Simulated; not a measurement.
Runs of the program on ThSi2. Symmetry: I4_1/amd, No. 141, tetragonal system. The conventional cell has a = 4.126 Å, b = 4.126 Å, c = 14.346 Å, α = 90.00°, β = 90.00°, γ = 90.00°. Th (site symmetry -4m2) has 12 Si at 3.15 to 3.16 Å as nearest neighbours. Around Si (site symmetry 2mm) lie 3 Si at 2.38 to 2.40 Å.

```csv
task,level,U,cell,k mesh,smearing,hubbard projectors,double counting,gap on the mesh (eV),pressure (GPa),largest force (eV/Å)
single point,LDA+U,Th f U = 8 eV,as given,7 × 7 × 7,fermi-dirac 0.05 eV,ortho-atomic (the default),fll (the default),none,1.4,0.03
single point,LDA,-,as given,7 × 7 × 7,fermi-dirac 0.05 eV,-,-,none,-3.9,0.05
relaxation of cell and atoms,PBEsol,-,relaxed,7 × 7 × 7,fermi-dirac 0.05 eV,-,-,none,0.0,-
single point,LDA+U,Th f U = 2 eV,as given,7 × 7 × 7,fermi-dirac 0.05 eV,ortho-atomic (the default),fll (the default),none,-2.6,0.03
single point,LDA+U,Th f U = 5 eV,as given,7 × 7 × 7,fermi-dirac 0.05 eV,ortho-atomic (the default),fll (the default),none,(b),0.02
phonons,BLYP+D3(BJ),-,as given,6 × 6 × 6,methfessel-paxton 0.025 eV,-,-,none,-,-
single point,LDA+U,Th f U = 3 eV,as given,7 × 7 × 7,fermi-dirac 0.05 eV,ortho-atomic (the default),fll (the default),none,-1.9,0.02
single point,LDA+U,Th f U = 6 eV,as given,7 × 7 × 7,fermi-dirac 0.05 eV,ortho-atomic (the default),fll (the default),none,0.2,0.02
single point,LDA+U,Th f U = 4 eV,as given,7 × 7 × 7,fermi-dirac 0.05 eV,ortho-atomic (the default),fll (the default),none,(a),0.02
```

Alike in all rows: potentials or basis built-in PAW; no spin polarisation; cutoff (eV) 420.

Question: Fill in the values left out.

Answer: (a) -1.2; (b) -0.5.

Caveats: spin-orbit coupling is left out, which moves the levels of the heavy elements; the PAW data sets come from PBE, with cores solved anew for the run's functional, which leaves a small shift of forces and pressure; the magnetic or orbital state may not be the lowest (some runs); U without spin polarisation on a metal has little footing (some runs); the U is typed as a test and isn't derived for this compound (some runs); the plane-wave basis is chosen anew once the cell has moved, so the energies of steps on either side of that aren't comparable (some runs); the potentials were made for another functional, which shifts forces and pressure (some runs).

A k mesh can miss the band edges, and the runs leave out spin-orbit coupling on Th.

A gap of «none» marks a metal or a gap under the smearing width.

Not every run made on this cell is shown here.

Wall times: LDA single point (6 atoms), 4 s; LDA+U single point (6 runs, 6 atoms), 6 to 8.8 s each; PBEsol cell relaxation (6 atoms), 42 s; BLYP+D3(BJ) phonon run, 1.8 min. They ran on 2 threads of Arm Neoverse V1 or Arm Neoverse V2. Launch command of the longest: `dft run input.yaml --threads 2 --pin off --max-ram 5120MiB --backend cpu --events-out ev --progress --plain --runs-dir out`. Each time covers all that its run computed. The hosts were shared, so the times are rough. The program was a development build.
